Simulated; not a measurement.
YAl₃: what symmetry allows forces and stress to be

```yaml
crystal:
  lattice:
    - [4.24003, 0.00000, 0.00000]
    - [0.00000, 4.24003, 0.00000]
    - [0.00000, 0.00000, 4.24003]
  atoms:
    - { symbol: Y, position: [0.00000, 0.00000, 0.00000] }
    - { symbol: Al, position: [0.00000, 0.50000, 0.50000] }
    - { symbol: Al, position: [0.50000, 0.50000, 0.00000] }
    - { symbol: Al, position: [0.50000, 0.00000, 0.53538] }
```

Level of theory: DFT PBE, scalar-relativistic, plane waves, PAW.

Settings: cutoff 420 eV, Γ-centred mesh 10×10×10 on the computed 4-atom cell, Gaussian smearing of 0.10 eV; no spin polarisation.

This distorted cell has space group Pmm2, with 4 operations.

Q: Without a calculation: in which directions can each atom feel a force?

A: A force must be left unchanged by every operation that keeps its atom in place, so it lies in the space that those operations leave fixed. Atoms that the group maps onto each other feel forces of one size.
```csv
atom,site symmetry,operations at the site,equivalent to atom,allowed force (Cartesian)
Y1,mm2,4,1,"along (0.00, 0.00, 1.00)"
Al2,mm2,4,2,"along (0.00, 0.00, 1.00)"
Al3,mm2,4,3,"along (0.00, 0.00, 1.00)"
Al4,mm2,4,4,"along (0.00, 0.00, 1.00)"
```

That leaves 4 independent force components of 12, tied by 1 condition that the forces sum to zero, so 3 remain. A relaxation in this cell that keeps the symmetry moves the atoms in these directions alone.

Q: And the stress tensor?

A: It must be invariant under the point group, which leaves 3 independent components: yz, xz, xy vanish.

Q: Do the computed values obey this?

A: Yes. Forces (eV/Å):
```
Y1   0.000  0.000  0.725
Al2  0.000  0.000  0.017
Al3  0.000  0.000  0.155
Al4  0.000  0.000 -0.897
```

Stress (GPa, compression positive, xx yy zz yz xz xy): 1.53 1.16 1.45 0.00 0.00 0.00. The program imposes the same operations on density, forces and stress, so this confirms the analysis and is no independent test of the calculation.

Time and hardware: the PBE single point behind this (4 atoms in its input) took 17 s of wall time on one thread (processor not recorded). The program was a development build.
